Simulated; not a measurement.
## ZrCu: strain energy, fitted

ZrCu, Pm-3m, a = 3.271 Å. The structure is a Materials Project entry; whether it is the stable form wasn't checked. The program: PBE, PAW, 420 eV, Γ-centred 14×14×14 mesh on 2 atoms, Gaussian smearing 0.10 eV; no spin polarisation. Series: shear of c along a, cell held, atoms fixed by symmetry; x is the strain in per cent (engineering shear). y is the free energy over the unstrained cell, V0 = 17.497 Å³/atom. Symmetry makes y even in x.

```
x (%) y (meV/atom)
  0.0          0.00
  2.0          1.01
  4.0          3.98
  6.0          8.72
  8.0         15.03
 12.0             ?
```

Fit y = c2 x² + c4 x⁴ to the other rows, turn c2 into a modulus, and predict the missing energy.

Least squares on the rows shown. y = 0.25241 x² − 0.00027502 x⁴. In eV per unit strain² c2 is 2.524; this is the shear stiffness (E = ½ C V0 γ²): 2 × 2.524 × 160.2 / (17.497) = 46 GPa. At x = 12.0 the fit asked for gives 30.64 meV/atom. The run gave 32.71 meV/atom, so the fit is 2.07 meV/atom too low, 6.3 % of the span of the series, against an rms of 0.008 meV/atom on the fitted rows. The row lies outside the fitted range. With a term in x⁶ added, a fit to the same known rows predicts 32.30 meV/atom, so most of the miss is curvature that the known rows already hold.

Timing: 6 of the runs behind this (PBE single point; inputs of 2 atoms) took 5.2 to 29 s of wall time each (median 29 s), on one thread (processor not recorded). The program was a development build.
